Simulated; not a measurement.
Crystal: TiPd.

```xyz
2
Lattice="3.1800 0.0000 0.0000 0.0000 3.1800 0.0000 0.0000 0.0000 3.1800" Properties=species:S:1:pos:R:3 pbc="T T T"
Pd    0.0000    0.0000    0.0000
Ti    1.5900    1.5900    1.5900
```

```yaml
Program: an electronic-structure code
Task: relaxation of cell and atoms
Functional: PBEsol
Dispersion: D3(BJ)
Potentials_or_basis: built-in PAW
Cutoff: "420 eV (not typed: the program's choice for these potentials)"
k_mesh: 8 × 8 × 8
Occupations: fermi-dirac, width 0.05 eV
Spin: no spin polarisation
```

At the start: volume 16.08 Å³/atom.

Problem. How do energy, volume and symmetry change on relaxing?

Solution. It ends after 6 steps and the volume is 14.79 Å³/atom (-8.0 %); space group Pm-3m (No. 221, to 0.05 Å).

Step by step:
```
step  energy change (eV)  largest force (eV/Å)  volume (Å³)
   1              0.0000                0.0000        32.16
   2             -0.0329                0.0000        27.68
   3             -0.1115                0.0000        29.87
   4             -0.1131                0.0000        29.61
   5             -0.1131                0.0000        29.58
   6             -0.1125                0.0000        29.58
```

Final structure:
```yaml
crystal:
  lattice:
    - [3.09275, 0.00000, 0.00000]
    - [0.00000, 3.09275, 0.00000]
    - [0.00000, 0.00000, 3.09275]
  atoms:
    - { symbol: Pd, position: [0.00000, 0.00000, 0.00000] }
    - { symbol: Ti, position: [0.50000, 0.50000, 0.50000] }
```

Caveat: the plane-wave basis is chosen anew once the cell has moved, so the energies of steps on either side of that aren't comparable; the PAW data sets come from PBE, with cores solved anew for the run's functional, which leaves a small shift of forces and pressure.

Run time: the PBEsol+D3(BJ) cell relaxation behind this (2 atoms in its input) took 1.4 s of wall time on 2 threads of AMD EPYC 9R45 (Zen 5), with a peak memory of 0.39 GiB. The command was `dft run input.yaml --threads 2 --pin off --max-ram 5632MiB --backend cpu --events-out ev --progress --plain --runs-dir out`. The host was shared, so the time is rough. The program was a development build.
